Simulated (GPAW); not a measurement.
Runs of GPAW 26.7.0 on PbO (Litharge). Symmetry: P4/nmm, No. 129, tetragonal system. Conventional cell: a = 3.990 Å, b = 3.990 Å, c = 5.010 Å, α = 90.00°, β = 90.00°, γ = 90.00°. Pb (site symmetry 4mm) is surrounded by 4 O at 2.33 Å. O (site symmetry -4m2) has 4 Pb at 2.33 Å as nearest neighbours. 

```tsv
task	level	potentials or basis	cell	cutoff (eV)	smearing	response ecut	maxiter	response k mesh	response bands	kernels	gap on the mesh (eV)
dielectric tensor	PBE	GPAW PAW data sets (gpaw-data 1.2.1), pw	P4/nmm, 19.94 Å³/atom	650	fermi-dirac 0.001 eV	80 eV	150	8 × 8 × 7	60	["RPA"]	(a)
dielectric tensor	PBE	GPAW PAW data sets (gpaw-data 1.2.1), pw	P4/nmm, 20.74 Å³/atom	650	fermi-dirac 0.001 eV	80 eV	150	8 × 8 × 7	60	["RPA"]	1.19
single point	LDA	the program's PAW data sets (release 1.2.1) made for this functional, pw	P4/nmm, 19.94 Å³/atom	600	fermi-dirac 0.05 eV	-	120	-	-	-	1.10
dielectric tensor	PBE	GPAW PAW data sets (gpaw-data 1.2.1), pw	P4/nmm, 19.54 Å³/atom	650	fermi-dirac 0.001 eV	80 eV	150	8 × 8 × 7	60	["RPA"]	(b)
dielectric tensor	PBE	GPAW PAW data sets (gpaw-data 1.2.1), pw	P4/nmm, 18.74 Å³/atom	650	fermi-dirac 0.001 eV	80 eV	150	8 × 8 × 7	60	["RPA"]	1.01
```

Alike in all rows: no spin polarisation; k mesh 6 × 6 × 5.

**Question.** Fill in the values left out.

**Answer.** (a) 1.13; (b) 1.09.

Caveats: spin-orbit coupling is left out, which as a rule narrows the gap of such compounds by several tenths of an eV; an odd mesh through Γ misses points on the zone boundary, where band edges often lie; the long-wavelength limit can be off by a per cent or two (some runs); the cutoff is short for stress and forces, so pressures can be off by a GPa or more (some runs).

A k mesh can miss the band edges, and the runs leave out spin-orbit coupling on Pb.

Cost: 5 timed runs behind this (inputs of 4 atoms) needed 27 s to 6.4 min of wall time each (median 6.3 min), on one thread of Arm Neoverse V1 or Intel Xeon 6975P-C (Granite Rapids). Among them: LDA single point, 27 s. The hosts were shared, so the times are rough.
